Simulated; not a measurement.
## CdRh2O4, a database entry at a rescaled volume

```xyz
14
Lattice="0.0000 4.3679 4.3679 4.3679 0.0000 4.3679 4.3679 4.3679 0.0000" Properties=species:S:1:pos:R:3 pbc="T T T"
Cd    0.0000    0.0000    0.0000
Cd    2.1840    2.1840    2.1840
Rh    5.4599    5.4599    5.4599
Rh    5.4599    3.2759    3.2759
Rh    3.2759    3.2759    5.4599
Rh    3.2759    5.4599    3.2759
O     3.4175    3.4175    3.4175
O     7.5023    5.6014    5.6014
O     5.3184    5.3184    3.4175
O     5.6014    7.5023    5.6014
O     3.4175    5.3184    5.3184
O     7.5023    7.5023    7.5023
O     5.3184    3.4175    5.3184
O     5.6014    5.6014    7.5023
```

Single point with PBE, no spin polarisation. Cutoff 420 eV, PAW datasets, 7×7×7 Γ-centred k mesh, fermi-dirac filling (width 0.1 eV).

Problem. What is the character of the valence top and the conduction bottom?

Solution. Within 0.7 eV of the edges, the states project mainly on Rh d (77 %) and O p (20 %) below the gap and on Rh d (52 %), O p (18 %) and Cd s (14 %) above it.

Problem. What is the formation energy?

Solution. -0.81 eV an atom against the elements' usual phases (free molecules for gases, crystals otherwise, with no correction for O₂ or N₂), so it is bound against them; other compounds may still compete. Relaxing would lower it.

Problem. What does the stress say?

Solution. The pressure is 8.1 GPa (compression positive), so with the atoms held at these fractions the cell would first expand.

Problem. Is there a gap, and of what kind?

Solution. The gap is 0.86 eV, indirect (the least direct gap found is 0.88 eV).

Origin: a database entry at a rescaled volume.

Run time: the run behind this (14 atoms in its input) took 2.7 min of wall time on one thread (processor not recorded). The program was a development build.
